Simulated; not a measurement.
**AuCl: the band gap up the ladder of functionals**

The task here is to estimate one member of a computed series from the others.

The runs shown are made with an electronic-structure code. PAW datasets, plane waves. Spin-unpolarised throughout; all numbers are computed.

## The structure to begin with

The cell was relaxed beforehand with r2SCAN+rVV10.

Space group I4_1/amd (No. 141), tetragonal; conventional cell a = 6.724 Å, c = 8.587 Å, 24.26 Å³ an atom. Near Au stand 2 Cl at 2.31 Å; near Cl stand 2 Au at 2.31 Å.

Structure file:

```
CELL_PARAMETERS angstrom
-3.36185 3.36185 4.29357
3.36185 -3.36185 4.29357
3.36185 3.36185 -4.29357
ATOMIC_POSITIONS crystal
Au 0.87500 0.62500 0.75000
Au 0.87500 0.12500 0.75000
Au 0.37500 0.12500 0.25000
Au 0.87500 0.12500 0.25000
Cl 0.69063 0.69063 0.00000
Cl 0.30937 0.30937 0.00000
Cl 0.44063 0.94063 0.50000
Cl 0.05937 0.55937 0.50000
```

Set-up of the first run:

input.yaml reads:

```yaml
crystal:
  lattice:
    - [-3.3618503481, 3.3618503481, 4.2935710063]
    - [3.3618503481, -3.3618503481, 4.2935710063]
    - [3.3618503481, 3.3618503481, -4.2935710063]
  atoms:
    - { symbol: Au, position: [0.875, 0.625, 0.75] }
    - { symbol: Au, position: [0.875, 0.125, 0.75] }
    - { symbol: Au, position: [0.375, 0.125, 0.25] }
    - { symbol: Au, position: [0.875, 0.125, 0.25] }
    - { symbol: Cl, position: [0.6906334395, 0.6906334395, 0.0] }
    - { symbol: Cl, position: [0.3093665605, 0.3093665605, 0.0] }
    - { symbol: Cl, position: [0.4406334395, 0.9406334395, 0.5] }
    - { symbol: Cl, position: [0.0593665605, 0.5593665605, 0.5] }
kpoints:
  mp_grid: { grid: [6, 6, 6] }
  band_path:
    path:
      - [[0.0, 0.0, 0.0], [1.268384905845e-17, -1.268384905845e-17, 0.5], [0.25, 0.25, 0.25], [-4.999236386369e-18, 0.5, 4.999236386369e-18], [0.0, 0.0, 0.0], [0.5, 0.5, -0.5], [0.4032708138882, 0.5967291861118, -0.4032708138882]]
      - [[-0.4032708138882, 0.4032708138882, 0.4032708138882], [0.0, 0.0, 0.0]]
      - [[1.268384905845e-17, -1.268384905845e-17, 0.5], [-0.3065416277764, 0.3065416277764, 0.5]]
      - [[0.5, 0.5, -0.3065416277764], [0.5, 0.5, -0.5]]
    npoints: 10
hamiltonian:
  xc: pbe
scf:
  occupations: { method: fermi_dirac, width: 0.02 }
  n_extra_bands: 6
output:
  forces: true
  stress: true
  eigenvalues: true
  write_density: true
  write_potential: true
  elf: true
  volumetric_format: npy
```

The run is started by

```bash
> dft run input.yaml --threads 4 --pin off --max-ram 5529MiB --backend cpu --events-out ev --progress --plain --runs-dir out
```

Among the steps run: PBE bands along the symmetry lines; Single point with r2SCAN; HSE06; Single point with PBE+SOC; PBE0.

One of the session's tables, all rows but one given; the rest of the session is left out.

| level | gap (eV) |
| --- | --- |
| PBE | 1.38 |
| r2SCAN | 1.78 |
| HSE06 | ? |
| PBE+SOC | 1.03 |
| PBE0 | 2.76 |

Estimate the missing values for HSE06.

As computed: gap (eV): 2.14. In the column «gap (eV)» it lies between r2SCAN (1.78) and PBE0 (2.76).

Meshes: PBE 6×6×6, r2SCAN 6×6×6, HSE06 4×4×4, PBE+SOC 6×6×6, PBE0 4×4×4

PBE+SOC gives the least gap, 1.03 eV, and PBE0 the largest, 2.76 eV. PBE reaches 64 % of the HSE06 value, and r2SCAN 83 %. PBE0 lies 0.62 eV above HSE06, which differs from it by screening the long-range exchange.

Limits of these values: Warnings in the runs' records: stress exchange threshold loose, stress scf threshold loose.

Run times: 5 timed runs behind this (inputs of 8 atoms) needed 13 s to 3.4 min of wall time each (median 71 s), on 4 threads of Arm Neoverse V1. Among them: PBE band structure, 13 s; r2SCAN single point, 15 s; HSE06 single point, 3.3 min; PBE0 single point, 3.4 min. This isn't a like-for-like benchmark. The hosts were shared, and the program was a development build.
